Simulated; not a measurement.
# Notes on CaSnB2O6

```
Ca Sn B O
1.0
     2.42227    4.19549    0.00000
    -2.42227    4.19549    0.00000
    -2.42227    1.39850    5.34515
Ca Sn B O
1 1 2 6
Cartesian
  0.0000 0.0000 0.0000
  0.0000 2.7970 2.6726
  -2.4223 4.1955 3.8405
  0.0000 5.5940 1.5047
  -1.0564 4.0642 3.8758
  -2.9915 5.4441 3.8758
  -0.7967 7.2737 3.8758
  -1.3659 5.7253 1.4694
  0.5692 4.3454 1.4694
  -1.6256 2.5158 1.4694
```

Level: PBE, no spin polarisation; 420 eV; 6×6×6 Γ-centred mesh; cold occupations (width 0.147 eV); the program, fixed geometry.

**Question.** Where is the largest force?

**Answer.** The largest is on O6 (and as large on other atoms): 0.50 eV/Å, components (-0.33, -0.06, 0.37). It makes 100° with the line to a nearest neighbour, B3 at 1.37 Å.

**Question.** What is the formation energy?

**Answer.** -2.39 eV an atom against the elements' usual phases (free molecules for gases, crystals otherwise, with no correction for O₂ or N₂), so it is bound against them; other compounds may still compete. Relaxing would lower it.

**Question.** Is there a gap, and of what kind?

**Answer.** The gap is 4.29 eV, indirect (the least direct gap found is 4.65 eV).

**Question.** Which orbitals make up the band edges?

**Answer.** Within 0.7 eV of the edges, the states project mainly on O p (96 %) below the gap and on Sn s (38 %), O p (20 %) and O s (16 %) above it.

**Question.** Is the cell too large or too small?

**Answer.** The pressure is 8.2 GPa (compression positive), so with the atoms held at these fractions the cell would first expand. The principal stresses 6.4, 9.1, 9.1 GPa differ, so its shape would change too.

Origin: a database entry at a rescaled volume. 

Run time: the run behind this (10 atoms in its input) needed 98 s of wall time on one thread (processor not recorded). The program was a development build.
